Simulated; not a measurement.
TlBi2:

```
Bi Tl
1.0
     5.70866    0.00000    0.00000
    -2.85433    4.94385    0.00000
     0.00000    0.00000    3.39376
Bi Tl
2 1
Direct
  0.33333 0.66667 0.50000
  0.66667 0.33333 0.50000
  0.00000 0.00000 0.00000
```

The cell is a database's computed one.

```yaml
Program: an electronic-structure code
Task: single point
Functional: PBEsol
Potentials_or_basis: built-in PAW
Cutoff: "420 eV (not typed: the program's choice for these potentials)"
k_mesh: 6 × 6 × 8
Occupations: fermi-dirac, width 0.05 eV
Spin: no spin polarisation
```

On this cell: pressure -1.9 GPa; largest force under 0.003 eV/Å; band gap on the k mesh none (metal or under the smearing width).

The same run follows on a disturbed copy (atoms moved at random, drawn with an rms of 0.05 Å):

```xyz
3
Lattice="5.7087 0.0000 0.0000 -2.8543 4.9438 0.0000 0.0000 0.0000 3.3938" Properties=species:S:1:pos:R:3 pbc="T T T"
Bi    0.0033    3.2833    1.6973
Bi    2.8725    1.6351    1.6545
Tl   -0.0034    0.0127    0.0119
```

Question: What changes?

Answer: The energy (extrapolated to zero smearing) moves by +0.4 meV/atom; pressure -1.9 GPa; largest force 0.049 eV/Å; band gap on the k mesh none (metal or under the smearing width).

Forces on the atoms (eV/Å):
```
Bi   0.023  0.016 -0.003
Bi  -0.042  0.016  0.019
Tl   0.019 -0.033 -0.016
```

Stress tensor (GPa, compression positive):
```
-1.85  0.05  0.00
 0.05 -1.84  0.00
 0.00  0.00 -1.97
```

Caveats: spin-orbit coupling is left out, which moves the levels of the heavy elements; the PAW data sets come from PBE, with cores solved anew for the run's functional, which leaves a small shift of forces and pressure.

Of two timed runs behind this (PBEsol single point; inputs of 3 atoms), the shorter took 2 s of wall time and the longer 13 s, on 2 threads of Arm Neoverse V2. Launch command: `dft run input.yaml --threads 2 --pin off --max-ram 5632MiB --backend cpu --events-out ev --progress --plain --runs-dir out`. The hosts were shared, and the program was a development build.
